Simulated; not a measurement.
HgSe: a sweep of one setting

```yaml
crystal:
  lattice:
    - [0.00000, 3.03600, 3.03600]
    - [3.03600, 0.00000, 3.03600]
    - [3.03600, 3.03600, 0.00000]
  atoms:
    - { symbol: Hg, position: [0.00000, 0.00000, 0.00000] }
    - { symbol: Se, position: [0.75000, 0.75000, 0.75000] }
```

Atoms are numbered in the order listed.

The cell is COD entry 1538962, as deposited and not checked against the literature; nothing was relaxed.

Spin–orbit coupling is left out, though it moves levels of the heavy atoms by tenths of an eV or more.

Method: DFT, PBE, all-electron LAPW, scalar-relativistic.

Settings: a Γ-centred 8×8×8 k mesh, Fermi–Dirac smearing of 0.01 eV, basis error target 0.5 meV/atom, no spin polarisation. One setting is then changed at a time.

```tsv
k mesh	free energy less the base's (meV/atom)	P (GPa)	cutoff chosen (eV)
8×8×8 (base)	0.0	4.92	301
2×2×2	577	9.38	301
4×4×4	33.6	5.29	301
6×6×6	?	4.96	301
11×11×11	?	4.91	301
```

(1) Fill in "free energy less the base's (meV/atom)" for the row "11×11×11".

(2) Fill in "free energy less the base's (meV/atom)" for the row "6×6×6".

Results:

(1) -0.7.

(2) 3.4.

Timing: 5 timed runs behind this (inputs of 2 atoms) needed 3.3 to 34 s of wall time each (median 8.5 s), on one thread (processor not recorded). The program was a development build.
